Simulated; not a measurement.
# NbP (I4_1md): a series of runs, part 2 of 2

The steps go on from the part before.

### Step 3. Relaxation of cell and atoms, PBE

input.yaml reads:

```yaml
crystal:
  lattice:
    - [-1.6749232544, 1.6749232544, 5.7401081759]
    - [1.6749232544, -1.6749232544, 5.7401081759]
    - [1.6749232544, 1.6749232544, -5.7401081759]
  atoms:
    - { symbol: Nb, position: [0.2498808, 0.7498808, 0.5] }
    - { symbol: Nb, position: [0.4998808, 0.4998808, 0.0] }
    - { symbol: P, position: [0.83274777, 0.33274777, 0.5] }
    - { symbol: P, position: [0.08274777, 0.08274777, 0.0] }
hamiltonian:
  xc: pbe
  pseudopotentials: { kind: paw, level: accurate }
kpoints:
  mp_grid: { grid: [11, 11, 11] }
scf:
  occupations: { method: fermi_dirac, width: 0.05 }
output:
  forces: true
  stress: true
  eigenvalues: true
relax:
  f_tol: 0.01
  max_steps: 40
  cell: { stress_tol: 0.05 }
```

Potentials or basis: built-in PAW earlier set.

Launch:

```bash
dft run input.yaml --threads 2 --pin off --max-ram 5632MiB --backend cpu --events-out ev --progress --plain --runs-dir out
```

Wall time 98 s (2 threads of Arm Neoverse V1, shared host); peak memory 0.69 GiB.

It converged, with:

- Free energy: -10638.9800 eV
- Relaxed volume: 16.01 Å³/atom
- Relaxed cell: a = 6.185 Å, b = 6.185 Å, c = 6.185 Å, α = 148.60°, β = 148.60°, γ = 44.99°
- Space group after relaxing (to 0.05 Å): I4_1md (No. 109)
- Energy gained by relaxing: 0.4 meV/atom
- Ionic steps: 4
- Pressure after relaxing: 0.0 GPa
- Band gap on the k mesh: none (metal or under the smearing width)

Step by step:
| step | energy change (eV) | largest force (eV/Å) | volume (Å³) |
| --- | --- | --- | --- |
| 1 | 0.0000 | 0.0162 | 64.41 |
| 2 | -0.0005 | 0.0150 | 63.74 |
| 3 | -0.0016 | 0.0002 | 64.02 |
| 4 | -0.0016 | 0.0002 | 64.02 |

Final structure:
```
Nb P
1.0
    -1.67357    1.67357    5.71478
     1.67357   -1.67357    5.71478
     1.67357    1.67357   -5.71478
Nb P
2 2
Direct
  0.25004 0.75004 0.50000
  0.50004 0.50004 0.00000
  0.83259 0.33259 0.50000
  0.08259 0.08259 0.00000
```

Levels at points of the mesh, in eV from the Fermi level:
| k point | band 16 | band 17 | band 18 | band 19 | band 20 | band 21 |
| --- | --- | --- | --- | --- | --- | --- |
| (0.00, 0.00, 0.00) | -1.70 | -1.36 | -1.36 | 0.82 | 1.60 | 2.68 |

Caveat: the plane-wave basis is chosen anew once the cell has moved, so the energies of steps on either side of that aren't comparable.

### Step 4. Relaxation of cell and atoms, PBE

Changes to input.yaml since step 3:

```diff
@@ -12,3 +12,3 @@
   xc: pbe
-  pseudopotentials: { kind: paw, level: accurate }
+  pseudopotentials: { kind: paw, source: jth }
 kpoints:
@@ -21,2 +21,6 @@
   eigenvalues: true
+  write_density: true
+  write_potential: true
+  elf: true
+  volumetric_format: npy
 relax:
```

Potentials or basis: JTH PAW.

Launch:

```bash
dft run input.yaml --threads 2 --pin off --max-ram 5632MiB --backend cpu --events-out ev --progress --plain --runs-dir out
```

Wall time 3.2 min (2 threads of Arm Neoverse V1, shared host); peak memory 1 GiB.

Results (log left out):

```yaml
Free_energy: -10611.1101 eV
Relaxed_volume: 16.00 Å³/atom
Relaxed_cell: a = 6.184 Å, b = 6.184 Å, c = 6.184 Å, α = 148.60°, β = 148.60°, γ = 44.99°
Space_group_after_relaxing_to_0.05_Å: I4_1md (No. 109)
Energy_gained_by_relaxing: 0.4 meV/atom
Ionic_steps: 4
Pressure_after_relaxing: 0.0 GPa
Band_gap_on_the_k_mesh: none (metal or under the smearing width)
```

Step by step:
```csv
step,energy change (eV),largest force (eV/Å),volume (Å³)
1,0.0000,0.0154,64.41
2,-0.0007,0.0149,63.69
3,-0.0018,0.0002,63.99
4,-0.0018,0.0002,63.99
```

Final structure:
```cif
data_structure
_symmetry_space_group_name_H-M 'P 1'
_symmetry_Int_Tables_number 1
_cell_length_a 6.1845
_cell_length_b 6.1845
_cell_length_c 6.1845
_cell_angle_alpha 148.605
_cell_angle_beta 148.605
_cell_angle_gamma 44.993
_cell_volume 63.99
loop_
_atom_site_label
_atom_site_type_symbol
_atom_site_fract_x
_atom_site_fract_y
_atom_site_fract_z
_atom_site_occupancy
Nb1 Nb 0.25003 0.75003 0.50000 1
Nb2 Nb 0.50003 0.50003 0.00000 1
P1 P 0.83259 0.33259 0.50000 1
P2 P 0.08259 0.08259 0.00000 1
```

Levels at points of the mesh, in eV from the Fermi level:
```
           k point  band 14  band 15  band 16  band 17  band 18  band 19  band 20  band 21  band 22
(0.00, 0.00, 0.00)    -2.25    -2.14    -1.70    -1.36    -1.36     0.82     1.60     2.68     3.14
```

Caveat: the plane-wave basis is chosen anew once the cell has moved, so the energies of steps on either side of that aren't comparable.

### Step 5. Relaxation of cell and atoms, PBE

Changes to input.yaml since step 4:

```diff
@@ -12,3 +12,3 @@
   xc: pbe
-  pseudopotentials: { kind: paw, source: jth }
+  pseudopotentials: { kind: paw, source: dft }
 kpoints:
@@ -21,6 +21,2 @@
   eigenvalues: true
-  write_density: true
-  write_potential: true
-  elf: true
-  volumetric_format: npy
 relax:
```

Potentials or basis: built-in PAW earlier set.

Launch:

```bash
dft run input.yaml --threads 2 --pin off --max-ram 5632MiB --backend cpu --events-out ev --progress --plain --runs-dir out
```

The program printed:

```text
Warning: RAYON_NUM_THREADS=2 ignored (pool sized by the plan → 2); use --threads N
basis.fft_grid_basis auto: the FFT boxes are laid along the combinations [[1, 0, 1], [0, 1, 1], [0, 0, 1]] of the cell's own vectors, 3.350, 3.350 and 6.210 Å long. The dense box has 36×36×64 points. Along the cell's own vectors, as sized, it would have 64×64×64, 3.16 times as many. Of the 8 symmetry operations that the crystal satisfies within crystal.symmetry.tolerance (time reversal apart; of a slab, those that keep its plane) the dense box along the cell's own vectors carries 8, and the one as laid loses 6 of those. basis.fft_grid_basis: typed keeps the cell's own vectors: state it where this run's energies or levels are differenced outside the engine with another run's, or held beside a run that keeps those vectors.
Engine: dft, aarch64-unknown-linux-gnu
Pseudopotentials: kind: paw
Pseudopotential: Nb, paw, valence charge 13, recommended cutoff 708 eV (normal), Nb.paw
Pseudopotential: P, paw, valence charge 5, recommended cutoff 600 eV (normal), P.paw
Functional definition: PBE
  parameter kappa = 0.804
  parameter beta = 0.06672455060314922
  exchange = pbe_x(kappa = kappa, mu = beta*pi^2/3)
[... 94 lines left out ...]
  k-point 2: bands = ["-39.8834", "-39.8511", "-16.1346", "-16.0483", "-16.0231", "-15.9003", "-15.8839", "-15.7784", "3.0927", "4.9077", "9.3850", "10.8574", "11.5563", "12.1152", "12.2486", "13.3110", "14.1627", "14.2700", "15.2742", "15.4741", "17.1995", "18.0544"]
  k-point 125: bands = ["-39.8764", "-39.8757", "-16.0141", "-15.9772", "-15.9735", "-15.9605", "-15.8326", "-15.8131", "3.3359", "3.3593", "10.8820", "11.0360", "11.8876", "12.1914", "12.3311", "12.8069", "14.0478", "14.6004", "15.8822", "16.6941", "17.0583", "17.3865"]
--- Relaxed structure (3 steps of the walk, 3 accepted, 1 SCFs on fresh bases) ---
  F+E_penalty+E_count = -10638.99234268 eV   max|allowed force component| = 1.937e-4 eV/Å   (the final SCF, on the basis selected at the relaxed cell)
  cell:  # Å, volume = 64.0315 Å³
    - [-1.6736441871065442, 1.6736441871065442, 5.714880956947819]
    - [1.6736441871065442, -1.6736441871065442, 5.714880956947819]
    - [1.6736441871065442, 1.6736441871065442, -5.714880956947819]
  atoms:
    - { symbol: Nb, position: [0.25003715786347713, 0.7500371578634771, 0.5] }
    - { symbol: Nb, position: [0.5000371578634771, 0.5000371578634771, -2.250579363977319e-33] }
    - { symbol: P, position: [0.8325914121365228, 0.3325914121365229, 0.5] }
    - { symbol: P, position: [0.08259141213652287, 0.08259141213652287, 1.524264498443416e-33] }
```

It took 76 s on 2 threads of Arm Neoverse V1, shared host; peak memory 0.64 GiB.

Results:

* Free energy: -10638.9923 eV
* Relaxed volume: 16.01 Å³/atom
* Relaxed cell: a = 6.186 Å, b = 6.186 Å, c = 6.186 Å, α = 148.60°, β = 148.60°, γ = 45.00°
* Space group after relaxing (to 0.05 Å): I4_1md (No. 109)
* Energy gained by relaxing: 0.4 meV/atom
* Ionic steps: 4
* Pressure after relaxing: 0.0 GPa
* Band gap on the k mesh: none (metal or under the smearing width)

The path:
| step | energy change (eV) | largest force (eV/Å) | volume (Å³) |
| --- | --- | --- | --- |
| 1 | 0.0000 | 0.0161 | 64.41 |
| 2 | -0.0005 | 0.0151 | 63.75 |
| 3 | -0.0015 | 0.0002 | 64.03 |
| 4 | -0.0015 | 0.0002 | 64.03 |

Final structure:
```
Nb P
1.0
    -1.67364    1.67364    5.71488
     1.67364   -1.67364    5.71488
     1.67364    1.67364   -5.71488
Nb P
2 2
Direct
  0.25004 0.75004 0.50000
  0.50004 0.50004 0.00000
  0.83259 0.33259 0.50000
  0.08259 0.08259 0.00000
```

Levels at points of the mesh, in eV from the Fermi level:
```csv
k point,band 16,band 17,band 18,band 19,band 20,band 21
"(0.00, 0.00, 0.00)",-1.70,-1.36,-1.36,0.82,1.60,2.68
```

Caveat: the plane-wave basis is chosen anew once the cell has moved, so the energies of steps on either side of that aren't comparable.

### Step 6. Overview

| potentials or basis | cutoff (eV) | gap on the mesh (eV) | pressure (GPa) | relaxed volume (Å³/atom) |
| --- | --- | --- | --- | --- |
| built-in PAW | 420 | none | 0.0 | 16.01 |
| built-in PAW earlier set | 770 | none | 0.0 | 16.01 |
| JTH PAW | 1170 | none | 0.0 | 16.00 |
| built-in PAW earlier set | 708 | none | 0.0 | 16.01 |

Alike in all rows: task relaxation of cell and atoms; level PBE; no spin polarisation; cell relaxed; k mesh 11 × 11 × 11; smearing fermi-dirac 0.05 eV.

Caveats: the plane-wave basis is chosen anew once the cell has moved, so the energies of steps on either side of that aren't comparable.

Total energies depend on the potentials used, so only differences within one code and one set of settings carry meaning.
